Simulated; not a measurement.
# ScCuO2, relaxed, part 2 of 2

Aim: in ScCuO2, a database structure at a slightly changed volume, relax cell and atoms at 20 GPa, then read levels, charges and fields where it ends.

DFT, r2SCAN, collinear spin, plane waves, PAW. Relaxing cell and atoms at 20 GPa.

### 6 Maps of the fields

The COD cell was measured well above room temperature, so it is larger than a cold one.

Maps in the plane spanned by a and b at height 0.250 along c (axes of the input's cell), one cell: a runs left to right (9 points from zero), b bottom to top (9 points), 120° apart. Near the nuclei they are pseudo-fields.

Valence density. Ten steps from '0' (0.07 e/Å³) to '9' (70.40 e/Å³), finer at the low end (step k begins (100^(k/10) - 1)/99 of the way up):
```
001343100
014774100
037973000
147741000
134310000
011000000
000000000
000000000
000011000
```

ELF. Ten even steps from '0' (0.10) to '9' (0.93):
```
001121100
012662100
116961100
126621000
112110000
111100000
000000000
000000000
000111100
```

Atoms within 0.2 Å of the plane, in fractions of a and b: Cu at (0.33, 0.67).

Along short contacts, where the density is least:

| contact | length (Å) | minimum at (fraction) | density (e/Å³) | ELF |
| --- | --- | --- | --- | --- |
| Cu2–O6 | 1.774 | deep in a PAW sphere | – | – |
| Sc3–O8 | 2.044 | 0.50 | 0.572 | 0.15 |

```
fraction  Cu2–O6  Sc3–O8
     0.2    21.3     5.8
     0.3    6.13    3.07
     0.4    1.76    1.11
     0.5   0.971   0.572
     0.6    1.39   0.862
     0.7    2.77    1.97
     0.8    4.98    4.48
```

(Smooth valence density in e/Å³ at fractions of each contact.)

### 7 What came out

What follows sums up all 2 parts.

| quantity | value |
| --- | --- |
| moves | 4 |
| largest move | 0.02 Å (O) |
| space group (0.01 Å), before / after | P6_3/mmc / P6_3/mmc |
| cell | a = 3.059 Å, b = 3.059 Å, c = 11.211 Å, α = 90.00°, β = 90.00°, γ = 120.00° |
| volume | 11.36 Å³/atom (-12.2 %) |
| pressure at the end | 20.00 GPa |
| gap (mesh) | 2.46 eV, direct |
| Bader charges | Cu +0.59, Sc +2.05, O -1.32 e |
| moments | none |

The volume shrank by 12.2 %, and the largest move of an atom is 0.02 Å apart from the change of the cell. The levels show a gap of 2.46 eV, direct at the points sampled; within 0.7 eV of the edges the states project mainly on Cu d (71 %) and O p (17 %) below and Sc d (50 %) and Cu s (15 %) above. A semilocal functional usually gives too small a gap. No moment forms. By Bader's partition Sc gives up most (+2.05 e) and O takes most (-1.32 e).

Caveats: an input typed no starting moments.

Cost: the run behind this (8 atoms in its input) took 5.5 min of wall time on 2 threads of Arm Neoverse V2, with a peak memory of 0.94 GiB. Launch command: `dft run input.yaml --threads 2 --pin off --max-ram 4096MiB --backend cpu --events-out ev --progress --plain --runs-dir out`. The host was shared, and the program was a development build.
